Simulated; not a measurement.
The system is CaCd.

```
Cd Ca
1.0
     3.80926    0.00000    0.00000
     0.00000    3.80926    0.00000
     0.00000    0.00000    3.80926
Cd Ca
1 1
Direct
  0.50000 0.50000 0.50000
  0.00000 0.00000 0.00000
```

The cell comes from a database or a generator and needn't be the stable form of this composition.

Base run:

```yaml
Program: an electronic-structure code
Functional: RPBE
Potentials_or_basis: all-electron LAPW, scalar-relativistic
Cutoff: 151 eV (chosen from the basis error)
Basis_error_allowed: 0.001 eV/atom
k_mesh: 7 × 7 × 7
Occupations: gaussian, width 0.1 eV
Spin: no spin polarisation
```

Its results: band gap on the k mesh none (metal or under the smearing width); pressure 2.8 GPa.

Task: The run is repeated on the same cell with these changes: functional from RPBE to PBE; occupations from gaussian, width 0.1 eV to gaussian, width 0.02 eV. What comes out?

Result: Band gap on the k mesh none (metal or under the smearing width); pressure 1.0 GPa.

Wall times with 2 atoms in the input: PBE single point, 3.9 s; RPBE single point, 4 s. They ran on one thread of Arm Neoverse V1. The times give a sense of scale, and aren't a controlled comparison. The hosts were shared, and the program was a development build.
